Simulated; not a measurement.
A 3-atom cell of K2Te started from a crystallographic database, relaxed with r2SCAN, was run under altered settings. All numbers are computed, without spin polarisation but where a row says otherwise.

```
CELL_PARAMETERS angstrom
0.00000 4.09087 4.09087
4.09087 0.00000 4.09087
4.09087 4.09087 0.00000
ATOMIC_POSITIONS crystal
K 0.25000 0.25000 0.25000
K 0.75000 0.75000 0.75000
Te 0.00000 0.00000 0.00000
```

The base run's other keys:
```yaml
kpoints:
  mp_grid: { grid: [2, 2, 2] }
hamiltonian:
  xc: hse06
scf:
  occupations: { method: fixed }
  n_extra_bands: 4
```

It takes 10 iterations with 2685 plane waves at 420 eV and 3 k points, and leaves a mean stress of +0.19 GPa. The gap over this mesh is 2.953 eV.

Outcomes, with energy and stress as changes against the base:
```
                                  setting        outcome  ΔF (meV/atom)  Δ mean stress (GPa)  gap on the mesh (eV)  iterations
                scf.exx.ecutfock_ratio: 4      converged            0.0                  0.0                 2.953          10
PBE hybrid, exx coeff 0.15, omega 0.3 1/Å      converged              –                 +0.1                 2.513           9
PBE hybrid, exx coeff 0.75, omega 0.3 1/Å      converged              –                 -0.3                 4.030          15
   PBE hybrid, exx coeff 0.35, unscreened      converged              –                 -0.1                 4.267          13
         scf.occupations: fermi_dirac 0.2      converged           -0.1                  0.0                 2.952          10
                          scf.max_iter: 2  not converged              –                    –                     –           4
```
A dash marks a value that wasn't obtained or can't be compared. Stress is positive in compression. The base's mesh is coarse for a hybrid, so its own values aren't converged.

- PBE hybrid, exx coeff 0.15, omega 0.3 1/Å. That is 15 % exact exchange, screened with ω = 0.3 1/Å, against HSE06's 25 % screened at 0.208 1/Å. The mean stress moves by +0.1 GPa and the gap on the mesh by -0.440 eV (to 2.513). Totals of different functionals aren't comparable.
- PBE hybrid, exx coeff 0.75, omega 0.3 1/Å. That is 75 % exact exchange, screened with ω = 0.3 1/Å, against HSE06's 25 % screened at 0.208 1/Å. The mean stress moves by -0.3 GPa and the gap on the mesh by +1.077 eV (to 4.030). Totals of different functionals aren't comparable.
- PBE hybrid, exx coeff 0.35, unscreened. That is 35 % exact exchange, at all ranges, against HSE06's 25 % screened at 0.208 1/Å. The mean stress moves by -0.1 GPa and the gap on the mesh by +1.314 eV (to 4.267). Totals of different functionals aren't comparable.
- scf.max_iter: 2. The run did not converge. It stopped after 4 iterations; the base needs 10. Nothing that it printed is a property of the solid. Error: did not converge after 2 iterations: dr2 = 7.83e-4 (threshold 1.00e-7), under the density mixer `msr1`, which `scf.mixing.algorithm: auto` chose by the deck's other keys (type `scf.mixing.algorithm: msr1` to keep it); this is the SCF of exchange-loop cycle 1 […]

Within 1 meV an atom, 0.1 GPa and 0.005 eV of the base stay: scf.exx.ecutfock_ratio: 4; scf.occupations: fermi_dirac 0.2.

Spin-orbit coupling is left out, which matters wherever the heavy atoms make up the band edges.

The stress of a hybrid is loosely converged in these runs.

The meshes of the hybrids are coarse, so their gaps aren't converged to the digits shown.

Cost: 7 timed runs behind this (inputs of 3 atoms; 1 unconverged or failed) lasted 3.2 to 8.2 s of wall time each (median 7.3 s), on 4 threads (processor not recorded). Of these: HSE06 single point, 6.3 s. Launch command: `dft run input.yaml --threads 4 --pin off --max-ram 3686MiB --backend cpu --events-out ev --progress --plain --runs-dir out`. The program was a development build.
